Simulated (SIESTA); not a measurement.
Write an ASE script for SIESTA 5.4.2 that does the following.

* Task: relaxation of cell and atoms
* Functional: BLYP
* Potentials or basis: PseudoDojo 0.4 standard (PBE files)
* Basis: DZP (energy shift 0.003 Ry; two zetas on semicore shells)
* Grid cutoff: 800 Ry
* Energy shift: 0.003 Ry
* k mesh: 5 × 5 × 5
* Occupations: fermi-dirac, width 0.05 eV
* Spin: no spin polarisation
* force tolerance: 0.01 eV/Å

The structure of TiRh lies in POSCAR:

```
TiRh
1.0
    3.1152020000      0.0000000000      0.0000000000
    0.0000000000      3.1152020000      0.0000000000
    0.0000000000      0.0000000000      3.1152020000
Rh Ti
1 1
Direct
    0.0000000000      0.0000000000      0.0000000000
    0.5000000000      0.5000000000      0.5000000000
```

The cell comes from a database or a generator and needn't be the stable form of this composition.

The input as run:

run.py

```python
from ase.io import read
from ase.calculators.siesta import Siesta
from ase.units import Ry, GPa
from ase.optimize import BFGS
from ase.filters import FrechetCellFilter

atoms = read("POSCAR")

fdf = {
    'SCFMustConverge': False,
    'OccupationFunction': 'FD',
    'ElectronicTemperature': '0.05 eV',
    'MaxSCFIterations': '120',
    'SCF.Mixer.Method': 'Pulay',
    'SCF.Mixer.Weight': '0.25',
    'SCF.Mixer.History': '8',
    'SCF.DM.Tolerance': '5.0e-05',
    'SCF.H.Tolerance': '1.0e-03 eV',
    'WriteForces': 'true',
    'Charge.Mulliken': 'end',
    'PAO.Basis': ['Rh.1 5', 'n=4 0 2', '  2.902 0.000', 'n=5 0 2', '  8.278 0.000', 'n=4 1 2', '  3.320 0.000', 'n=5 1 1', '  8.278', 'n=4 2 2', '  5.703 0.000', 'Ti.2 5', 'n=3 0 2', '  3.151 0.000', 'n=4 0 2', '  8.616 0.000', 'n=3 1 2', '  3.575 0.000', 'n=4 1 1', '  8.616', 'n=3 2 2', '  6.304 0.000'],
}
calc = Siesta(
    label="TiRh",
    command="siesta < PREFIX.fdf > PREFIX.out",
    pseudo_path="pseudos",
    pseudo_qualifier="",
    xc=('GGA', 'BLYP'),
    basis_set="DZP",
    mesh_cutoff=800 * Ry,
    energy_shift=0.003 * Ry,
    kpts=[5, 5, 5],
    spin="non-polarized",
    fdf_arguments=fdf,
)
atoms.calc = calc

opt = BFGS(FrechetCellFilter(atoms), trajectory="relax.traj")
converged = opt.run(fmax=0.01, steps=40)
print("converged:", converged)
print("cell (A):", atoms.cell.cellpar().round(5))
print("scaled positions:")
print(atoms.get_scaled_positions().round(6))
print(f"energy = {atoms.get_potential_energy():.6f} eV")
free = atoms.get_potential_energy(force_consistent=True)
print(f"free energy = {free:.6f} eV")
print("forces (eV/A):")
print(atoms.get_forces(apply_constraint=False).round(6))
print("stress (GPa, Voigt order, tension positive):", (atoms.get_stress() / GPa).round(4))
```

Potentials or basis: PseudoDojo 0.4 standard (PBE files), DZP (energy shift 0.003 Ry; two zetas on semicore shells).

Command:

```console
$ python run.py
```

Results of the run:

- Relaxed volume: 15.67 Å³/atom
- Relaxed cell: a = 3.153 Å, b = 3.153 Å, c = 3.153 Å, α = 90.00°, β = 90.00°, γ = 90.00°
- Space group after relaxing (to 0.05 Å): Pm-3m (No. 221)
- Energy gained by relaxing: 10.0 meV/atom
- Ionic steps: 4
- Pressure after relaxing: 0.0 GPa
- Band gap on the k mesh: none (metal or under the smearing width)

Caveat: the k mesh is coarse (spacing up to 0.40 Å⁻¹), so the values aren't converged; the potentials were made for another functional, which shifts forces and pressure; the basis of atomic orbitals isn't converged, which shifts pressures, moduli and gaps.

Wall time 3.7 min on 1 thread of Arm Neoverse V1, with other jobs on the host, peak memory 0.32 GiB.
